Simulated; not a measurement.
# Turning moments in Co

The cell (6 atoms) is Co as a measured crystal structure (space group P6_3/mmc, primitive cell tripled). Source: COD entry 9012950; it may be a high-temperature, high-pressure or metastable form.

```xyz
6
Lattice="3.7581 2.1697 0.0000 -3.7581 2.1697 0.0000 0.0000 0.0000 4.0893" Properties=species:S:1:pos:R:3 pbc="T T T"
Co   -2.5054    1.4465    1.0223
Co    0.0000    1.4465    1.0223
Co    2.5054    1.4465    1.0223
Co   -1.2527    0.7232    3.0670
Co    1.2527    0.7232    3.0670
Co    0.0000    2.8930    3.0670
```

Atoms are numbered from 1 in the order listed.

Theory: DFT, PBE, PAW, plane waves, scalar-relativistic.

| Item | Value |
| --- | --- |
| Plane-wave cutoff | 420 eV |
| k-point mesh | 4×4×3 (Γ-centred) |
| Occupations | Gaussian smearing, 0.1 eV |

Site moments are integrals over atomic spheres and don't add up to the total.

Spins are non-collinear (locally collinear form of the functional); moments are vectors (x, y, z) in μB. Without spin–orbit coupling a common rotation of all moments costs nothing, so only their relative directions matter.

A converged state need not be the lowest one of the cell; “lowest” counts the 4 runs made.

Where moments are weakly coupled, the SCF can meet its threshold before they have finished turning.

The run was started with:
```sh
dft run input.yaml --threads 4 --pin off --max-ram 9216MiB --backend cpu --events-out ev --progress --plain --runs-dir out
```

Machine: 4 threads of Intel(R) Xeon(R) 6975P-C (Granite Rapids), with other jobs on the host.

A converged run took 4.7 to 44 s.

```tsv
starting vectors	settings	outcome	final moments	F − F(lowest) (meV/atom)
Co1 (0.00, 0.00, 3.00), Co2 (0.00, 0.00, 3.00), Co3 (0.00, 0.00, 3.00), Co4 (0.00, 0.00, 3.00), Co5 (0.00, 0.00, 3.00), Co6 (0.00, 0.00, 3.00)	parallel moments along z	converged in 13 iterations	Co1 (0.00, 0.00, 1.82), Co2 (0.00, 0.00, 1.82), Co3 (0.00, 0.00, 1.82), Co4 (0.00, 0.00, 1.82), Co5 (0.00, 0.00, 1.82), Co6 (0.00, 0.00, 1.82) μB (all parallel), no gap	0.0
Co1 (0.00, 0.00, 3.00), Co2 (0.00, 0.00, -3.00), Co3 (0.00, 0.00, 3.00), Co4 (0.00, 0.00, 3.00), Co5 (0.00, 0.00, 3.00), Co6 (0.00, 0.00, -3.00)	opposed moments +-+++- along z	converged in 49 iterations	Co1 (0.00, 0.00, 1.82), Co2 (0.00, 0.00, 1.82), Co3 (0.00, 0.00, 1.82), Co4 (0.00, 0.00, 1.82), Co5 (0.00, 0.00, 1.82), Co6 (0.00, 0.00, 1.82) μB (all parallel), no gap	0.0
Co1 (3.00, 0.00, 0.00), Co2 (-1.49, 2.61, 0.00), Co3 (-1.50, -2.60, 0.00), Co4 (3.00, 0.00, 0.00), Co5 (-1.49, 2.61, 0.00), Co6 (-1.50, -2.60, 0.00)	flat spiral with wave vector (1 0 0) of the cell	converged in 51 iterations	Co1 (1.08, 0.00, 0.00), Co2 (-0.54, 0.94, 0.00), Co3 (-0.54, -0.94, 0.00), Co4 (1.08, 0.00, 0.00), Co5 (-0.54, 0.94, 0.00), Co6 (-0.54, -0.94, 0.00) μB (canted; angles of the large moments to the first 120°, 120°, 0°, 120°, 120°), no gap	220
Co1 (0.52, 0.00, 2.95), Co2 (0.52, 0.00, -2.95), Co3 (0.52, 0.00, 2.95), Co4 (0.52, 0.00, 2.95), Co5 (0.52, 0.00, 2.95), Co6 (0.52, 0.00, -2.95)	moments +-+++- canted by 10 degrees	not converged after 150 iterations	-	-
```

The ends span 220 meV/atom.
